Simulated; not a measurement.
**Computed properties of InTe**

```xyz
2
Lattice="0.0000 3.1198 3.1198 3.1198 0.0000 3.1198 3.1198 3.1198 0.0000" Properties=species:S:1:pos:R:3 pbc="T T T"
In    0.0000    0.0000    0.0000
Te    3.1198    3.1198    3.1198
```

Atoms are numbered in the order listed.

The cell is the one relaxed in the Materials Project (mp-2597), not relaxed further here; entries there can be hypothetical.

No spin–orbit coupling, which matters for the heavy atoms here.

Methods: DFT, r2SCAN, all-electron LAPW, scalar-relativistic; DFT, r2SCAN, PAW with the program's default frozen-core files, scalar-relativistic.

For LAPW: a Γ-centred 9×9×9 k mesh, Fermi–Dirac smearing of 0.08 eV, basis error target 0.25 meV/atom, no spin polarisation. PAW takes a cutoff of 500 eV at this cell (files made with PBE, cores remade for this functional). The runs share mesh, smearing and spin set-up. Values come from LAPW unless marked.

```
Bader charges (from the PAW run) : In1 +0.68, Te2 -0.68 e
Pressure at this cell            : -0.04 GPa
Volume per atom                  : 30.37 Å³
```

Q: Predict this quantity. Löwdin charges (with 0.04 e of the cell spilling out of the atomic basis, so their sizes and signs hang on that basis).

A: In1 -0.03, Te2 0.07 e.

Q: Predict this quantity. Density of states at the Fermi level (0.2 eV bin).

A: 1.13 states/eV per cell.

Q: Give the computed value. Band gap.

A: none: with an odd electron count and no spin polarisation the bands can't all be full, a metal in this set-up (spin order or a larger cell could open a gap).

Run times: of two timed runs behind this (inputs of 2 atoms), the shorter needed 25 s of wall time and the longer 33 s, on one thread (processor not recorded). The program was a development build.
